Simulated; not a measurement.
## CuI under changes of volume

One of the cells (28.515 Å³/atom); the others are scaled copies at fixed shape and fractional positions:

```
I Cu
1.0
     4.31000    0.00000    0.00000
    -2.15500    3.73257    0.00000
     0.00000    0.00000    7.09000
I Cu
2 2
Cartesian
  2.1550 1.2442 6.2747
  0.0000 2.4884 2.7296
  2.1550 1.2442 3.5450
  0.0000 2.4884 0.0000
```

Measurements of this composition are mostly on another form, of space group No. 216.

* Program: an electronic-structure code
* Functional: PBE
* Potentials or basis: built-in PAW
* Cutoff: 420 eV (not typed: the program's choice for these potentials)
* k mesh: 7 × 7 × 4
* Occupations: fermi-dirac, width 0.05 eV
* Spin: no spin polarisation

```tsv
volume (Å³/atom)	energy over the lowest point (meV/atom)	pressure (GPa)	gap on the mesh (eV)	largest force (eV/Å)
26.804	8.96	2.2	1.27	0.221
27.374	2.82	1.2	1.21	0.194
27.945	0.00	0.4	1.16	0.169
28.515	0.12	-0.4	1.10	0.146
29.085	?	?	?	?
29.655	7.81	-1.7	1.00	0.106
30.226	14.80	-2.2	0.96	0.088
```

Question: What does the run at 29.085 Å³/atom give?

Answer: Energy over the lowest point 2.83 meV/atom; pressure -1.1 GPa; gap on the mesh 1.05 eV; largest force 0.125 eV/Å.

Worked out: A Birch-Murnaghan fit of order 3 (a polynomial in V^(-2/3)) to the other rows has its minimum at 28.20 Å³/atom with B0 = V·E''(V) = 38 GPa and B' = 5.3 at fixed shape and positions, which overstates the stiffness. It gives 2.83 meV/atom at 29.085 Å³/atom, against the run's 2.83, and -dE/dV = -1.1 GPa, against -1.1. A straight line through the other rows of the gap, of slope -2.6 eV per unit of ln V (its deformation potential), gives 1.05 eV, against the run's 1.05.

Energies are extrapolated to zero smearing.

Caveats: odd divisions of the mesh miss points on the zone boundary, where band edges often lie, so the gap on the mesh can be too wide; spin-orbit coupling is left out, which moves the levels of the heavy elements.

Time and hardware: 7 timed runs behind this (PBE single point; inputs of 4 atoms) needed 4.5 to 6.4 s of wall time each (median 4.9 s), on 2 threads of Arm Neoverse V2. Launch command: `dft run input.yaml --threads 2 --pin off --max-ram 5120MiB --backend cpu --events-out ev --progress --plain --runs-dir out`. The hosts were shared, so the times are rough. The program was a development build.
